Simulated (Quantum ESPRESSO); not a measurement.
Crystal: MoW.

```xyz
2
Lattice="1.5793 -2.2343 0.0000 1.5793 2.2343 0.0000 0.0000 0.0000 4.4866" Properties=species:S:1:pos:R:3 pbc="T T T"
W     1.5793    0.0000    2.2433
Mo    0.0000    0.0000    0.0000
```

The cell comes from a database or a generator and needn't be the stable form of this composition.

```yaml
Program: Quantum ESPRESSO 7.5
Task: relaxation of cell and atoms
Functional: PBEsol
Dispersion: rVV10
Potentials_or_basis: GBRV 1.5 PBEsol
Cutoff: 762 eV
Density_cutoff: 6095 eV
k_mesh: 8 × 8 × 5
Occupations: fermi-dirac, width 0.05 eV
Spin: no spin polarisation
```

At the start: pressure -10.0 GPa; volume 15.83 Å³/atom.

**Question.** How do energy, volume and symmetry change on relaxing?

**Answer.** Over 20 steps the energy falls by 18.2 meV/atom and the volume is 15.30 Å³/atom (-3.4 %); space group Cmmm (No. 65, to 0.05 Å).

Step by step:
```tsv
step	energy change (eV)	largest force (eV/Å)	pressure (GPa)	volume (Å³)
1	0.0000	0.0000	-10.00	31.66
2	-0.0235	0.0000	-5.83	31.20
3	-0.0347	0.0000	1.27	30.48
4	-0.0349	0.0000	1.13	30.49
5	-0.0352	0.0000	0.85	30.52
6	-0.0355	0.0000	0.48	30.55
7	-0.0358	0.0000	0.08	30.59
8	-0.0360	0.0000	-0.30	30.63
9	-0.0361	0.0000	-0.58	30.66
10	-0.0362	0.0000	-0.71	30.67
11	-0.0363	0.0000	-0.68	30.67
12	-0.0364	0.0000	-0.46	30.64
13	-0.0364	0.0000	-0.07	30.61
14	-0.0364	0.0000	-0.07	30.61
15	-0.0364	0.0000	-0.06	30.61
16	-0.0364	0.0000	-0.05	30.60
17	-0.0364	0.0000	-0.04	30.60
18	-0.0364	0.0000	-0.02	30.60
19	-0.0364	0.0000	-0.01	30.60
20	-0.0364	0.0000	0.00	30.60
```

Final structure:
```cif
data_structure
_symmetry_space_group_name_H-M 'P 1'
_symmetry_Int_Tables_number 1
_cell_length_a 2.7199
_cell_length_b 2.7199
_cell_length_c 4.3948
_cell_angle_alpha 90.000
_cell_angle_beta 90.000
_cell_angle_gamma 109.748
_cell_volume 30.60
loop_
_atom_site_label
_atom_site_type_symbol
_atom_site_fract_x
_atom_site_fract_y
_atom_site_fract_z
_atom_site_occupancy
W1 W 0.50000 0.50000 0.50000 1
Mo1 Mo 0.00000 0.00000 0.00000 1
```

Caveat: rVV10's parameter b was fitted to another functional; pairwise dispersion overbinds metals, which lowers pressure and volume.

The Quantum ESPRESSO run behind this (2 atoms in its input) needed 5.8 min of wall time on 2 MPI ranks of Arm Neoverse V2. The host was shared, so the time is rough.
